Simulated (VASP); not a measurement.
A run of VASP 6.6.1:

Contents of INCAR:

```
SYSTEM = AgO
ALGO = Fast
EDIFF = 1E-7
ENCUT = 520
GGA = PE
ISIF = 2
ISMEAR = -1
LASPH = .TRUE.
LCHARG = .TRUE.
LELF = .TRUE.
LREAL = .FALSE.
LVHAR = .TRUE.
LWAVE = .FALSE.
NBANDS = 25
NELM = 100
PREC = Accurate
SIGMA = 0.05
```

Contents of KPOINTS:

```
k-points
0
G
  8 8 5
  0 0 0
```

POSCAR

```
AgO
1.0
    2.8950000000     -1.7500000000      0.0000000000
    2.8950000000      1.7500000000      0.0000000000
   -1.6568900000      0.0000000000      5.2549800000
Ag O
2 2
Direct
    0.0000000000      0.5000000000      0.0000000000
    0.5000000000      0.0000000000      0.5000000000
    0.9650000000      0.0350000000      0.2500000000
    0.0350000000      0.9650000000      0.7500000000
```

Potentials or basis: VASP PAW PBE potentials, release 64 (Ag, O).

Run with:

```bash
$ cat potpaw_PBE.64/Ag/POTCAR potpaw_PBE.64/O/POTCAR > POTCAR
$ mpirun -np 1 vasp_std > vasp.out
```

Hardware: 1 thread of Intel(R) Xeon(R) Platinum 8375C CPU @ 2.90GHz (Ice Lake), with other jobs on the host.

Q: Estimate the wall time of this run.

A: It took 2.3 min on 1 thread of Intel(R) Xeon(R) Platinum 8375C CPU @ 2.90GHz (Ice Lake) (shared host), peak memory 0.24 GiB. Counts: scf iterations 15, k points 93.
